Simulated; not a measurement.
# BeS with phosphorus replacing S: Gradients around a point defect

Defect: phosphorus replacing S, cell charge -1, 54 atoms; a supercell of BeS (zinc blende type, F-43m) built from a computed structure from the Materials Project (it need not be an observed phase), with all atoms left at the host's positions.

Space group F-43m (No. 216); a = 14.6109 Å.

| site | Wyckoff | site symmetry | x | y | z |
| --- | --- | --- | --- | --- | --- |
| Be1 | 16e | .3m | 0.4167 | 0.0833 | 0.4167 |
| Be3 | 24g | 2.mm | 0.7500 | 0.0833 | 0.7500 |
| Be5 | 48h | ..m | 0.7500 | 0.9167 | 0.5833 |
| Be14 | 4d | -43m | 0.7500 | 0.7500 | 0.7500 |
| Be18 | 16e | .3m | 0.0833 | 0.5833 | 0.9167 |
| P | 4a | -43m | 0.5000 | 0.0000 | 0.5000 |
| S29 | 48h | ..m | 0.6667 | 0.0000 | 0.6667 |
| S32 | 16e | .3m | 0.8333 | 0.8333 | 0.6667 |
| S36 | 16e | .3m | 0.1667 | 0.6667 | 0.8333 |
| S42 | 24f | 2.mm | 0.0000 | 0.6667 | 0.0000 |

One atom of each set is listed; the run and its k-mesh use a cell of 54 atoms with edges of 10.33, 10.33, 10.33 Å.

The numbers come from a DFT calculation (PBE, plane waves and PAW, scalar-relativistic, 420 eV cutoff, Γ-centred 2×2×2 k-points, Fermi–Dirac smearing 0.01 eV, cell charge -1).

Conventions: |V_zz| ≥ |V_yy| ≥ |V_xx|, η = (V_xx − V_yy)/V_zz, C_Q = eQV_zz/h.

Moments used: Q(9Be) = 52.88 mb; Q(33S) = -69.40 mb. A dash for C_Q marks nuclei without such a moment.

Question: What gradients do the nuclei at and around the defect feel?

Answer: The run is not spin-polarised.

```
site  atoms alike  distance (Å)  V_zz (10²¹ V/m²)     η  C_Q (MHz)
   P            1          0.00              0.00     –          –
 Be1            4          2.11             -0.50  0.00     -0.641
 S29           12          3.44             -1.41  0.18       2.36
 Be5           12          4.04             0.033  0.94      0.042
 S42            6          4.87              0.18  0.02     -0.300
 Be3            6          5.31             0.054  0.28      0.069
 S36            4          5.96              0.38  0.00     -0.633
 S32            4          5.96              0.36  0.00     -0.600
Be18            4          6.33            -0.006  0.00     -0.007
Be14            1          6.33              0.00     –          0
```

In the pure host every site is cubic and has no gradient, so all of these come from the defect and its images; values under about 0.05 can also be numerical noise.

The impurity has 4 Be at 2.11 Å.

The defect repeats with the cell of 54 atoms, so it feels its images. Be3, S36, S32, Be18 and Be14 lie about as near to a second image as to the first, so V_zz and η there (zeros too) aren't those beside a lone defect. A uniform background compensates the cell's charge. The neighbours have not yet relaxed around the defect (largest force 0.55 eV/Å), and relaxing can change the values around it severalfold.

Cost: the run behind this (54 atoms in its input) took 48 s of wall time on one thread of Arm Neoverse V2, with a peak memory of 1.2 GiB. Command: `dft run input.yaml --threads 1 --pin off --max-ram 3072MiB --backend cpu --events-out ev --progress --plain --runs-dir out`. The machine was shared with other jobs. The program was a development build.
